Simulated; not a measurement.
A series in volume scale on PbS

Results calculated with an electronic-structure code, not measured. Free energy against uniform scaling of the volume at fixed shape and fractions; periodic cell, basis, potentials, k mesh and filling as listed.

The cell before it is scaled or strained (space group P-6m2, No. 187):
```
PbS
1.0
      4.0897     0.0000     0.0000
     -2.0448     3.5418     0.0000
      0.0000     0.0000     3.7882
Pb S
1 1
Direct
  0.00000 0.00000 0.00000
  0.66667 0.33333 0.50000
```

Settings of every row: functional LDA; dispersion none; potentials PAW; wave cutoff 450 eV; density cutoff 1800 eV; k mesh 6x6x6; k shift 0x0x0; occupations fermi dirac; smearing width 0.05 eV; spin none.

Limits: coarse k mesh, up to 40 meV an atom off; minimum outside the range; no spin-orbit coupling, which can matter with elements this heavy; the cell comes from a prototype or a list of computed structures and needn't be the stable phase.

```
row  volume scale  V (Å³/atom)  pressure (GPa)  energy above lowest point (meV/atom)
  1          0.94        25.79               ?                                     ?
  2          0.96       26.338           -2.57                                   6.9
  3          0.98       26.887            -3.6                                  17.5
  4             1       27.436           -4.51                                  31.4
  5          1.02       27.985           -5.33                                  48.3
  6          1.04       28.533           -6.05                                  67.8
  7          1.06       29.082           -6.68                                  89.6
```

Question: what pressure should row 1 give?

Worked fit of pressure. Take u = (V_r/V)^(2/3) − 1 with V_r = 27.71 Å³ an atom, which is twice the finite (Eulerian) strain; such expansions in the strain, on which the Birch-Murnaghan equation of state is built, carry the rest volume and the bulk modulus. The shown rows have u = 0.03443, 0.0203, 0.00665, -0.00656, -0.01932, -0.0317. Least squares give pressure = −4.933 + 61.62 × u + 203.8 × u² GPa; a straight line predicts inner rows, each left out in turn, worse (root mean square 0.085 against 0.0043 GPa). All shown rows lie on it to the printed digit. The withheld row has u = 0.04904, so the fit gives −4.933 + 61.62 × (0.04904) + 203.8 × (0.04904)² = -1.42 GPa.

The calculation gave -1.44 GPa. The fit lies 0.02 GPa (1.4 % of the value, 0.38 % of the column's range) above it; its largest miss of a shown row is 0.00 GPa. This row lies beyond the range of the fit.

The other values of row 1: energy above lowest point 0 meV/atom.

Run times: 7 timed runs behind this (inputs of 2 atoms) needed 1.6 to 1.9 s of wall time each (median 1.8 s), on one thread of Intel Xeon at 2.3 GHz. The hosts were shared, and the program was a development build.
